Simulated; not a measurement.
## BeSe: what symmetry allows forces and stress to be

```yaml
crystal:
  lattice:
    - [-0.02948, 2.56098, 2.56359]
    - [2.58481, -0.05070, 2.58481]
    - [2.56359, 2.56098, -0.02948]
  atoms:
    - { symbol: Be, position: [0.95364, 0.07011, 0.95364] }
    - { symbol: Se, position: [0.79636, 0.67989, 0.79636] }
```

These are results of an electronic-structure code, DFT PBEsol, scalar-relativistic, plane waves, PAW, not measurements.

Cutoff 420 eV; k points 10×10×10 on the computed 2-atom cell (Γ-centred); Gaussian smearing, width 0.02 eV; no spin polarisation.

This distorted cell has space group Cm, with 2 operations.

Task: Without a calculation: in which directions can each atom feel a force?

Result: A force must be left unchanged by every operation that keeps its atom in place, so it lies in the space that those operations leave fixed. Atoms that the group maps onto each other feel forces of one size.
| atom | site symmetry | operations at the site | equivalent to atom | allowed force (Cartesian) |
| --- | --- | --- | --- | --- |
| Be1 | m | 2 | 1 | in the plane normal to (0.71, 0.00, -0.71) |
| Se2 | m | 2 | 2 | in the plane normal to (0.71, 0.00, -0.71) |

That leaves 4 independent force components of 6, tied by 2 conditions that the forces sum to zero, so 2 remain. A relaxation in this cell that keeps the symmetry moves the atoms in these directions alone.

Task: And the stress tensor?

Result: It must be invariant under the point group, which leaves 4 independent components: xx = zz, yz = xy.

Task: Do the computed values obey this?

Result: Yes. Forces (eV/Å):
```
Be1 -2.464  3.225 -2.464
Se2  2.464 -3.225  2.464
```

Stress (GPa, compression positive, xx yy zz yz xz xy): 10.19 3.30 10.19 -5.83 12.45 -5.83. The program imposes the same operations on density, forces and stress, so this confirms the analysis and is no independent test of the calculation.

The PBEsol single point behind this (2 atoms in its input) took 14 s of wall time on one thread (processor not recorded). The command was `dft run input.yaml --threads 1 --pin off --max-ram 1331MiB --backend cpu --events-out ev --progress --plain --runs-dir out`. The program was a development build.
